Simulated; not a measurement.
Runs of the program on CuPt. It takes space group R-3m (No. 166, trigonal). The conventional cell has a = 2.725 Å, b = 2.725 Å, c = 12.733 Å, α = 90.00°, β = 90.00°, γ = 120.00°. Pt (site symmetry -3m) has 6 Cu at 2.64 Å and 6 Pt at 2.72 Å as nearest neighbours. Cu (site symmetry -3m) has 6 Pt at 2.64 Å and 6 Cu at 2.72 Å as nearest neighbours. The cell comes from a database or a generator and needn't be the stable form of this composition.

```tsv
task	potentials or basis	cell	cutoff (eV)	basis error allowed	pressure (GPa)
relaxation of cell and atoms	all-electron LAPW, scalar-relativistic	relaxed	-	0.001 eV/atom	0.0
relaxation of cell and atoms	all-electron LAPW, scalar-relativistic	relaxed to 30 GPa	-	0.001 eV/atom	30.0
single point	all-electron LAPW, scalar-relativistic	strain_xy = 0	288	0.001 eV/atom	-3.9
relaxation of cell and atoms	all-electron LAPW, scalar-relativistic	relaxed to 5 GPa	-	0.001 eV/atom	5.0
band structure	all-electron LAPW, non-relativistic	as given	287	0.001 eV/atom	(a)
relaxation of cell and atoms	all-electron LAPW, scalar-relativistic	relaxed to 10 GPa	-	0.001 eV/atom	10.0
band structure	all-electron LAPW, inner shells corrected to Dirac's equation	as given	288	0.001 eV/atom	-3.8
band structure	all-electron LAPW, scalar-relativistic	as given	288	0.001 eV/atom	-3.9
relaxation of cell and atoms	all-electron LAPW, scalar-relativistic	relaxed to 20 GPa	-	0.001 eV/atom	20.0
band structure	all-electron PAW datasets made for the crystal	as given	300	-	-3.9
```

Alike in all rows: level PBEsol; no spin polarisation; k mesh 11 × 11 × 11; smearing fermi-dirac 0.05 eV.

Problem. Estimate the missing entries.

Solution. (a) 17.1.

Caveats: relativity is left out, which matters for the heavier elements (some runs).

The runs don't all hold the same shells in valence.

Wall-clock times with 2 atoms in the input: PBEsol single point, 59 s; PBEsol band structure (4 runs), 23 to 63 s each; PBEsol cell relaxation (5 runs), 3.2 to 3.7 min each. They ran on one thread of Arm Neoverse V2. Launch command: `dft run input.yaml --threads 1 --pin off --max-ram 3072MiB --backend cpu --events-out ev --progress --plain --runs-dir out`. Each time covers all that its run computed. The hosts were shared, so the times are rough. The program was a development build.
